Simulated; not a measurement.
# HgS (Fm-3m): a series of runs

Aim: see how the results for HgS move with the level of theory and the settings. Levels: PBE, PBEsol. Tasks: single point, relaxation of cell and atoms.

All numbers are computed with an electronic-structure code; they aren't measurements. Logs are shortened: lines on timing, memory, paths and dates and some standing lists are left out, and cuts for length are marked.

### 1 Starting point

The structure is cubic, space group Fm-3m (No. 225). The conventional cell has a = 5.582 Å, b = 5.582 Å, c = 5.582 Å, α = 90.00°, β = 90.00°, γ = 90.00°. Hg (site symmetry m-3m) has 6 S at 2.79 Å as nearest neighbours. S (site symmetry m-3m) is surrounded by 6 Hg at 2.79 Å.

Measurements of this composition are mostly on another form, of space group No. 152.

### 2 Single point, PBE

File input.yaml:

```yaml
crystal:
  lattice:
    - [0.0, 2.790765, 2.790765]
    - [2.790765, 0.0, 2.790765]
    - [2.790765, 2.790765, 0.0]
  atoms:
    - { symbol: Hg, position: [0.0, 0.0, 0.0] }
    - { symbol: S, position: [0.5, 0.5, 0.5] }
kpoints:
  mp_grid: { grid: [8, 8, 8] }
scf:
  occupations: { method: gaussian, width: 0.015 }
hamiltonian:
  xc: pbe
  pseudopotentials: { kind: all_electron, lapw: { basis_error: 0.001 } }
output:
  forces: true
  stress: true
  eigenvalues: true
```

Potentials or basis: all-electron LAPW, scalar-relativistic.

Launch:

```sh
$ dft run input.yaml --threads 1 --pin off --max-ram 3072MiB --backend cpu --events-out ev --progress --plain --runs-dir out
```

What it wrote:

```text
Warning: RAYON_NUM_THREADS=1 ignored (pool sized by the plan → 1); use --threads N
LAPW: plane waves up to 7.285 Å⁻¹, error target 1.0e-3 eV per atom; small_component_spin mean_spin; S in spheres of 1.215 Å, 14 of its electrons in bands, Dirac shells []; Hg in spheres of 1.575 Å, 34 of its electrons in bands, Dirac shells [] (how accurate: hamiltonian.pseudopotentials.lapw.basis_error, Limitations)
Engine: dft, aarch64-unknown-linux-gnu
Pseudopotentials: kind: all_electron
Pseudopotential: Hg, LAPW, valence charge 34, lapw/all_electron/scalar/gaussian/Hg, Koelling and Harmon's equation, gaussian nucleus
Pseudopotential: S, LAPW, valence charge 14, lapw/all_electron/scalar/gaussian/S, Koelling and Harmon's equation, gaussian nucleus
Functional definition: PBE
  parameter kappa = 0.804
  parameter beta = 0.06672455060314922
  exchange = pbe_x(kappa = kappa, mu = beta*pi^2/3)
  correlation = pbe_c(beta = beta)
Crystal: 2 atoms, lattice volume = 43.471 Å³
Basis set: ecut = 202.20122423193072 eV, 283 PW (Γ), exchange–correlation at level 2
Bands: 29, of which v1, the nominal top of the filled ones, is band 24 counted from 1 (23 counted from 0)
Symmetry: 48 space group operations
Space group: Fm-3m (ITA 225), of the structure as read, at distance tolerance 3.5e-5 Å
k-points: 29 of 512
Non-local potential: Hg, projectors of the file, none
Non-local potential: S, projectors of the file, none
Initial density: superposition of atomic densities (chi_scale 0.1, normalization cell, long waves kept (reshape's long-wave potential 0.00 eV rms))
Initial wavefunctions: plane waves of lowest kinetic energy (no species holds an atomic orbital)
Functional: x = pbe(κ = 0.804, μ = 0.2195149727645171), c = pbe(β = 0.06672455060314922)
iter 1 solved again at ethr=2.31e-3 eV; its pass at ethr=1.00e-1 eV (dr2=1.11e0 eV) is discarded
SCF iter   1: F=—  HF=-544692.925000 eV  |F-HF|=—  |Δ(HF+E_count)|=         —  Δρ=3.55e-2  dr2=1.11e0  ethr=2.31e-3  ⟨swp⟩=2.1  Hψ=5273  notcnv=0
preconditioner: auto → LDOS  [insulator: Δε(μ)=0.053 eV  Ē_g=11.786 eV  σ=0.015 eV  W_gap=0.86  n_scr=14 (ndim 8)  ℏωp=23.9 eV  f_vac=0.076  D(μ)=2.38/eV (n_scr^D=14)  ε∞_Penn≈5.1  β→1.0]
SCF iter   2: F=—  HF=-544692.520797 eV  |F-HF|=—  |Δ(HF+E_count)|=   4.04e-1  Δρ=1.60e-2  dr2=2.01e-1  ethr=2.31e-3  ⟨swp⟩=2.2  Hψ=2587  notcnv=0  defer=1
iter 3 solved again at ethr=1.37e-6 eV; its pass at ethr=4.19e-4 eV (dr2=6.57e-4 eV) is discarded
SCF iter   3: F=—  HF=-544692.492286 eV  |F-HF|=—  |Δ(HF+E_count)|=   2.85e-2  Δρ=1.54e-3  dr2=6.56e-4  ethr=1.37e-6  ⟨swp⟩=2.3  Hψ=4428  notcnv=0
SCF iter   4: F=—  HF=-544692.472774 eV  |F-HF|=—  |Δ(HF+E_count)|=   1.95e-2  Δρ=7.81e-4  dr2=2.37e-4  ethr=1.37e-6  ⟨swp⟩=3.0  Hψ=2843  notcnv=0
SCF iter   5: F=—  HF=-544692.471450 eV  |F-HF|=—  |Δ(HF+E_count)|=   1.32e-3  Δρ=2.85e-4  dr2=2.96e-5  ethr=4.93e-7  ⟨swp⟩=2.5  Hψ=2461  notcnv=0
SCF iter   6: F=—  HF=-544692.471487 eV  |F-HF|=—  |Δ(HF+E_count)|=   3.61e-5  Δρ=8.11e-5  dr2=3.03e-6  ethr=6.16e-8  ⟨swp⟩=3.0  Hψ=2563  notcnv=0
SCF iter   7: F=-544692.471487 eV  HF=-544692.471487 eV  |F-HF|=3.90e-8  |Δ(HF+E_count)|=   3.81e-7  Δρ=1.20e-5  dr2=3.58e-8  ethr=6.32e-9  ⟨swp⟩=2.7  Hψ=2475  notcnv=0
SCF 1 converged in 7 iterations: F = -544692.471487 eV  dr2 = 3.58e-8
SCF converged after 7 iterations
Free energy (F): -544692.471487 eV
Harris-Foulkes:  -544692.471487 eV  (|F-HF|=3.90e-8)
Internal energy: -544692.471323 eV  (E = F + TS)
E sigma→0 (E₀):  -544692.471405 eV
Entropy (-TS):   -0.000164 eV (-0.082 meV/atom)
Fermi energy:    12.310136 eV
--- Per-component energies (eV) ---
  E_band       = -2711.994589
  E_kinetic    = 621636.931365
  E_xc         = -10832.953495
  E_electrostatic = -1155496.449194  (all electrons and nuclei)
  E_smearing   = -0.000164  (= −TS)
  E_closure    = 0.000000  (closes the sum)
  E_atoms      = -544688.254852  (free atoms, spherical and without spin; not in F)
  Σ components = -544692.471487   (vs F -544692.471487, Δ=0.00e0)
  Basis errors (estimates in eV, not in F): energy 3.6e-4 per atom: plane waves 3.2e-4 (1.8e-4 summed), levels above the bands 0.0e0, relativity 5.5e-8, radial functions 3.6e-5, core shells 1.9e-7; eigenvalues (radial functions only) 6.5e-6; not estimated: angular momenta, meshes, grids; target (lapw.basis_error) 1.0e-3; muffin-tin radii S 1.215 Å, Hg 1.575 Å
--- Forces (eV/Å), atoms counted from 1 ---
  atom   1  Hg    -0.00000000     0.00000000    -0.00000000
  atom   2  S      0.00000000     0.00000000     0.00000000
  max |Σ_I F_I| component: 1.18e-30 eV/Å
--- Stress (GPa, compression-positive) ---
       -0.663601      -0.000000      -0.000000
       -0.000000      -0.663601      -0.000000
       -0.000000      -0.000000      -0.663601
  P = ⅓ Tr σ = -0.6636 GPa (-6.636 kbar)
--- Band table (eV; the first three rows and the last of 29) ---
  k-point 0: bands = ["-192.9911", "-137.7762", "-137.7762", "-137.7762", "-101.7529", "-79.6990", "-79.6967", "-79.6967", "-79.6967", "-79.6948", "-79.6948", "-79.6948", "-50.2171", "-50.2171", "-50.2171", "-0.8092", "6.1773", "6.1773", "6.1773", "6.1818", "6.1818", "11.1022", "11.1022", "11.1022", "11.4629", "21.8817", "21.8817", "21.8817", "23.1254"]
  k-point 1: bands = ["-192.9911", "-137.7762", "-137.7762", "-137.7762", "-101.7529", "-79.6990", "-79.6967", "-79.6967", "-79.6967", "-79.6948", "-79.6948", "-79.6948", "-50.2174", "-50.2171", "-50.2171", "-0.6778", "6.0855", "6.0855", "6.1387", "6.2230", "6.2230", "9.6377", "11.2892", "11.2892", "12.9945", "20.2654", "21.2316", "21.2316", "22.6839"]
  k-point 2: bands = ["-192.9911", "-137.7762", "-137.7762", "-137.7762", "-101.7529", "-79.6990", "-79.6967", "-79.6967", "-79.6967", "-79.6948", "-79.6948", "-79.6948", "-50.2180", "-50.2173", "-50.2173", "-0.3256", "5.8745", "5.8745", "5.9565", "6.3345", "6.3345", "8.3468", "11.7450", "11.7450", "14.4852", "18.4178", "19.6434", "19.6434", "22.8190"]
  k-point 28: bands = ["-192.9911", "-137.7762", "-137.7762", "-137.7762", "-101.7529", "-79.6990", "-79.6967", "-79.6967", "-79.6967", "-79.6948", "-79.6948", "-79.6948", "-50.2183", "-50.2183", "-50.2178", "0.2525", "5.8073", "6.1174", "6.1174", "6.6040", "6.9912", "8.7671", "9.1240", "9.1240", "14.4895", "18.6536", "19.6901", "19.6901", "24.7297"]
```

Run time: 6.7 s. Hardware: 1 thread of Arm Neoverse V1, shared host; peak memory 0.29 GiB.

What came out:

- Free energy: -544692.4715 eV
- Pressure: -0.7 GPa
- Band gap on the k mesh: none (metal or under the smearing width)

The run has no spin-orbit coupling, so splittings on Hg are missing.

### 3 Single point, PBE

input.yaml, as its differences from that of step 2:

```diff
@@ -11,3 +11,3 @@
 scf:
-  occupations: { method: gaussian, width: 0.015 }
+  occupations: { method: gaussian, width: 0.021 }
 hamiltonian:
```

Potentials or basis: all-electron LAPW, scalar-relativistic.

Launch:

```sh
$ dft run input.yaml --threads 1 --pin off --max-ram 3072MiB --backend cpu --events-out ev --progress --plain --runs-dir out
```

Run time: 6.7 s. Hardware: 1 thread of Arm Neoverse V1, shared host; peak memory 0.29 GiB.

It converged, with:

- Free energy: -544692.4716 eV
- Pressure: -0.7 GPa
- Band gap on the k mesh: none (metal or under the smearing width)

Levels at points of the mesh, in eV from the Fermi level:
```tsv
k point	band 21	band 22	band 23	band 24	band 25	band 26	band 27	band 28
(0.00, 0.00, 0.00)	-6.14	-1.21	-1.21	-1.21	-0.85	9.56	9.56	9.56
(0.00, 0.00, -0.50)	-5.82	-4.80	0.13	0.13	3.20	4.75	5.63	5.63
(0.00, -0.50, -0.50)	-5.14	-4.29	-2.42	-2.42	-1.60	6.72	8.98	10.54
```

Spin-orbit coupling is left out, which matters for the levels of Hg.

### 4 Single point, PBE

input.yaml, as its differences from that of step 3:

```diff
@@ -11,3 +11,3 @@
 scf:
-  occupations: { method: gaussian, width: 0.021 }
+  occupations: { method: gaussian, width: 0.016 }
 hamiltonian:
```

Launch:

```sh
$ dft run input.yaml --threads 1 --pin off --max-ram 3072MiB --backend cpu --events-out ev --progress --plain --runs-dir out
```

It took 6.8 s on 1 thread of Arm Neoverse V1, shared host; peak memory 0.29 GiB.

Results (log left out):

```yaml
Free_energy: -544692.4715 eV
Pressure: -0.7 GPa
Band_gap_on_the_k_mesh: none (metal or under the smearing width)
```

Levels at points of the mesh, in eV from the Fermi level:
| k point | band 20 | band 21 | band 22 | band 23 | band 24 | band 25 | band 26 | band 27 | band 28 | band 29 |
| --- | --- | --- | --- | --- | --- | --- | --- | --- | --- | --- |
| (0.00, 0.00, 0.00) | -6.13 | -6.13 | -1.21 | -1.21 | -1.21 | -0.85 | 9.57 | 9.57 | 9.57 | 10.81 |
| (0.00, 0.00, -0.50) | -5.81 | -5.81 | -4.79 | 0.14 | 0.14 | 3.21 | 4.75 | 5.63 | 5.63 | 12.10 |
| (0.00, -0.50, -0.50) | -5.71 | -5.14 | -4.28 | -2.42 | -2.42 | -1.59 | 6.72 | 8.99 | 10.55 | 10.55 |

### 5 Single point, PBE

input.yaml, as its differences from that of step 4:

```diff
@@ -11,3 +11,3 @@
 scf:
-  occupations: { method: gaussian, width: 0.016 }
+  occupations: { method: gaussian, width: 0.025 }
 hamiltonian:
```

Potentials or basis: all-electron LAPW, scalar-relativistic.

Launch:

```sh
$ dft run input.yaml --threads 1 --pin off --max-ram 3072MiB --backend cpu --events-out ev --progress --plain --runs-dir out
```

What it wrote:

```text
Warning: RAYON_NUM_THREADS=1 ignored (pool sized by the plan → 1); use --threads N
LAPW: plane waves up to 7.285 Å⁻¹, error target 1.0e-3 eV per atom; small_component_spin mean_spin; S in spheres of 1.215 Å, 14 of its electrons in bands, Dirac shells []; Hg in spheres of 1.575 Å, 34 of its electrons in bands, Dirac shells [] (how accurate: hamiltonian.pseudopotentials.lapw.basis_error, Limitations)
[... 9 set-up lines as earlier in the session ...]
Crystal: 2 atoms, lattice volume = 43.471 Å³
Basis set: ecut = 202.20122423193072 eV, 283 PW (Γ), exchange–correlation at level 2
Bands: 29, of which v1, the nominal top of the filled ones, is band 24 counted from 1 (23 counted from 0)
[... 1 set-up line as earlier in the session ...]
[... 26 lines left out ...]
--- Per-component energies (eV) ---
  E_band       = -2711.983676
  E_kinetic    = 621636.910505
  E_xc         = -10832.952269
  E_electrostatic = -1155496.429522  (all electrons and nuclei)
  E_smearing   = -0.000314  (= −TS)
  E_closure    = 0.000000  (closes the sum)
  E_atoms      = -544688.254852  (free atoms, spherical and without spin; not in F)
  Σ components = -544692.471600   (vs F -544692.471600, Δ=0.00e0)
  Basis errors (estimates in eV, not in F): energy 3.6e-4 per atom: plane waves 3.2e-4 (1.8e-4 summed), levels above the bands 0.0e0, relativity 5.6e-8, radial functions 3.6e-5, core shells 1.9e-7; eigenvalues (radial functions only) 6.5e-6; not estimated: angular momenta, meshes, grids; target (lapw.basis_error) 1.0e-3; muffin-tin radii S 1.215 Å, Hg 1.575 Å
--- Forces (eV/Å), atoms counted from 1 ---
  atom   1  Hg    -0.00000000    -0.00000000    -0.00000000
  atom   2  S      0.00000000     0.00000000    -0.00000000
  max |Σ_I F_I| component: 1.51e-30 eV/Å
--- Stress (GPa, compression-positive) ---
       -0.662826       0.000000      -0.000000
        0.000000      -0.662826       0.000000
       -0.000000       0.000000      -0.662826
  P = ⅓ Tr σ = -0.6628 GPa (-6.628 kbar)
--- Band table (eV; the first three rows and the last of 29) ---
  k-point 0: bands = ["-192.9898", "-137.7748", "-137.7748", "-137.7748", "-101.7530", "-79.6991", "-79.6968", "-79.6968", "-79.6968", "-79.6949", "-79.6949", "-79.6949", "-50.2171", "-50.2171", "-50.2171", "-0.8089", "6.1772", "6.1772", "6.1772", "6.1817", "6.1817", "11.1024", "11.1024", "11.1024", "11.4631", "21.8818", "21.8818", "21.8818", "23.1259"]
  k-point 1: bands = ["-192.9898", "-137.7748", "-137.7748", "-137.7748", "-101.7530", "-79.6991", "-79.6968", "-79.6968", "-79.6968", "-79.6949", "-79.6949", "-79.6949", "-50.2174", "-50.2172", "-50.2172", "-0.6775", "6.0854", "6.0854", "6.1387", "6.2229", "6.2229", "9.6378", "11.2895", "11.2895", "12.9948", "20.2655", "21.2317", "21.2317", "22.6840"]
  k-point 2: bands = ["-192.9898", "-137.7748", "-137.7748", "-137.7748", "-101.7530", "-79.6991", "-79.6968", "-79.6968", "-79.6968", "-79.6949", "-79.6949", "-79.6949", "-50.2180", "-50.2173", "-50.2173", "-0.3253", "5.8744", "5.8744", "5.9565", "6.3344", "6.3344", "8.3470", "11.7452", "11.7452", "14.4854", "18.4180", "19.6434", "19.6434", "22.8193"]
  k-point 28: bands = ["-192.9898", "-137.7748", "-137.7748", "-137.7748", "-101.7529", "-79.6991", "-79.6968", "-79.6968", "-79.6968", "-79.6949", "-79.6949", "-79.6949", "-50.2183", "-50.2183", "-50.2179", "0.2528", "5.8073", "6.1174", "6.1174", "6.6040", "6.9912", "8.7671", "9.1241", "9.1241", "14.4897", "18.6536", "19.6904", "19.6904", "24.7298"]
```

Wall time 6.5 s (1 thread of Arm Neoverse V1, shared host); peak memory 0.28 GiB.

What came out:

- Free energy: -544692.4716 eV
- Pressure: -0.7 GPa
- Band gap on the k mesh: none (metal or under the smearing width)

Levels at points of the mesh, in eV from the Fermi level:
```
             k point  band 22  band 23  band 24  band 25  band 26  band 27
  (0.00, 0.00, 0.00)    -1.22    -1.22    -1.22    -0.86     9.56     9.56
 (0.00, 0.00, -0.50)    -4.80     0.13     0.13     3.20     4.74     5.62
(0.00, -0.50, -0.50)    -4.29    -2.43    -2.43    -1.60     6.72     8.98
```

### 6 Relaxation of cell and atoms, PBEsol

input.yaml, as its differences from that of step 5:

```diff
@@ -11,5 +11,5 @@
 scf:
-  occupations: { method: gaussian, width: 0.025 }
+  occupations: { method: fermi_dirac, width: 0.05 }
 hamiltonian:
-  xc: pbe
+  xc: pbesol
   pseudopotentials: { kind: all_electron, lapw: { basis_error: 0.001 } }
@@ -18,2 +18,5 @@
   stress: true
-  eigenvalues: true
+relax:
+  f_tol: 0.01
+  max_steps: 60
+  cell: {}
```

Potentials or basis: all-electron LAPW, scalar-relativistic.

Launch:

```sh
$ dft run input.yaml --threads 1 --pin off --max-ram 3072MiB --backend cpu --events-out ev --progress --plain --runs-dir out
```

What it wrote:

```text
Warning: RAYON_NUM_THREADS=1 ignored (pool sized by the plan → 1); use --threads N
The last accepted step is kept in <dir> (removed where the run ends without a failure and the disk answers)
LAPW: plane waves up to 7.523 Å⁻¹, error target 1.0e-3 eV per atom; small_component_spin mean_spin; S in spheres of 1.174 Å, 14 of its electrons in bands, Dirac shells []; Hg in spheres of 1.533 Å, 34 of its electrons in bands, Dirac shells [] (how accurate: hamiltonian.pseudopotentials.lapw.basis_error, Limitations)
[... 4 set-up lines as earlier in the session ...]
Functional definition: PBEsol
  exchange = pbesol_x
  correlation = pbesol_c
Crystal: 2 atoms, lattice volume = 43.471 Å³
Basis set: ecut = 215.61615986715756 eV, 331 PW (Γ), exchange–correlation at level 2
Bands: 29, of which v1, the nominal top of the filled ones, is band 24 counted from 1 (23 counted from 0)
[... 2 set-up lines as earlier in the session ...]
k-points: 29 of 512
[... 4 set-up lines as earlier in the session ...]
Functional: x = pbesol(κ = 0.804, μ = 0.12345679012345678), c = pbesol(β = 0.046)
iter 1 solved again at ethr=1.97e-3 eV; its pass at ethr=1.00e-1 eV (dr2=9.46e-1 eV) is discarded
[... 64 lines left out ...]
SCF converged after 2 iterations
Free energy (F): -544530.094449 eV
Harris-Foulkes:  -544530.094449 eV  (|F-HF|=2.44e-9)
Internal energy: -544530.086305 eV  (E = F + TS)
E sigma→0 (E₀):  -544530.090377 eV
Entropy (-TS):   -0.008143 eV (-4.072 meV/atom)
Fermi energy:    13.732255 eV
--- Per-component energies (eV) ---
  E_band       = -2657.793614
  E_kinetic    = 621394.387136
  E_xc         = -10669.233668
  E_electrostatic = -1155255.239773  (all electrons and nuclei)
  E_smearing   = -0.008143  (= −TS)
  E_closure    = 0.000000  (closes the sum)
  E_atoms      = -544525.023000  (free atoms, spherical and without spin; not in F)
  Σ components = -544530.094449   (vs F -544530.094449, Δ=0.00e0)
  Basis errors (estimates in eV, not in F): energy 3.6e-4 per atom: plane waves 3.4e-4 (1.9e-4 summed), levels above the bands 1.7e-77, relativity 1.5e-8, radial functions 1.2e-5, core shells 8.7e-7; eigenvalues (radial functions only) 2.1e-6; not estimated: angular momenta, meshes, grids; target (lapw.basis_error) 1.0e-3; muffin-tin radii S 1.146 Å, Hg 1.497 Å
--- Forces (eV/Å), atoms counted from 1 ---
  atom   1  Hg    -0.00000000     0.00000000    -0.00000000
  atom   2  S      0.00000000     0.00000000     0.00000000
  max |Σ_I F_I| component: 1.23e-30 eV/Å
--- Stress (GPa, compression-positive) ---
       -0.001738      -0.000000      -0.000000
       -0.000000      -0.001738      -0.000000
       -0.000000      -0.000000      -0.001738
  P = ⅓ Tr σ = -0.0017 GPa (-0.017 kbar)
--- Relaxed structure (5 steps of the walk, 5 accepted, 1 SCFs on fresh bases) ---
  F+E_penalty+E_count = -544530.09444850 eV   max|allowed force component| = 8.710e-31 eV/Å   (the final SCF, on the basis selected at the relaxed cell)
  cell:  # Å, volume = 40.4877 Å³
    - [-5.031679886545328e-34, 2.725405473838197, 2.725405473838197]
    - [2.725405473838197, -1.1998008829647903e-33, 2.725405473838197]
    - [2.725405473838197, 2.725405473838197, -4.434565972379443e-34]
  atoms:
    - { symbol: Hg, position: [-2.8754510328095032e-36, 1.293952964768664e-35, 2.3003608262561533e-35] }
    - { symbol: S, position: [0.5, 0.5, 0.5] }
```

It took 25 s on 1 thread of Arm Neoverse V1, shared host; peak memory 0.3 GiB.

What came out:

- Free energy: -544530.0944 eV
- Relaxed volume: 20.24 Å³/atom
- Relaxed cell: a = 3.854 Å, b = 3.854 Å, c = 3.854 Å, α = 60.00°, β = 60.00°, γ = 60.00°
- Space group after relaxing (to 0.05 Å): Fm-3m (No. 225)
- Energy gained by relaxing: 24.5 meV/atom
- Ionic steps: 6
- Pressure after relaxing: 0.0 GPa

Step by step:
| step | energy change (eV) | largest force (eV/Å) | volume (Å³) |
| --- | --- | --- | --- |
| 1 | 0.0000 | 0.0000 | 43.47 |
| 2 | -0.0197 | 0.0000 | 38.45 |
| 3 | -0.0485 | 0.0000 | 40.80 |
| 4 | -0.0491 | 0.0000 | 40.52 |
| 5 | -0.0491 | 0.0000 | 40.49 |
| 6 | -0.0491 | 0.0000 | 40.49 |

Final structure:
```yaml
crystal:
  lattice:
    - [0.00000, 2.72541, 2.72541]
    - [2.72541, 0.00000, 2.72541]
    - [2.72541, 2.72541, 0.00000]
  atoms:
    - { symbol: Hg, position: [0.00000, 0.00000, 0.00000] }
    - { symbol: S, position: [0.50000, 0.50000, 0.50000] }
```

### 7 Overview

| task | level | cell | cutoff (eV) | smearing | gap on the mesh (eV) | pressure (GPa) |
| --- | --- | --- | --- | --- | --- | --- |
| single point | PBE | as given | 202 | gaussian 0.015 eV | none | -0.7 |
| single point | PBE | as given | 202 | gaussian 0.021 eV | none | -0.7 |
| single point | PBE | as given | 202 | gaussian 0.016 eV | none | -0.7 |
| single point | PBE | as given | 202 | gaussian 0.025 eV | none | -0.7 |
| relaxation of cell and atoms | PBEsol | relaxed | - | fermi-dirac 0.05 eV | - | 0.0 |

Alike in all rows: potentials or basis all-electron LAPW, scalar-relativistic; no spin polarisation; k mesh 8 × 8 × 8; basis error allowed 0.001 eV/atom.

Every run on the cell as given and a fine mesh finds a metal.

Compare energies only between runs with the same functional and basis.
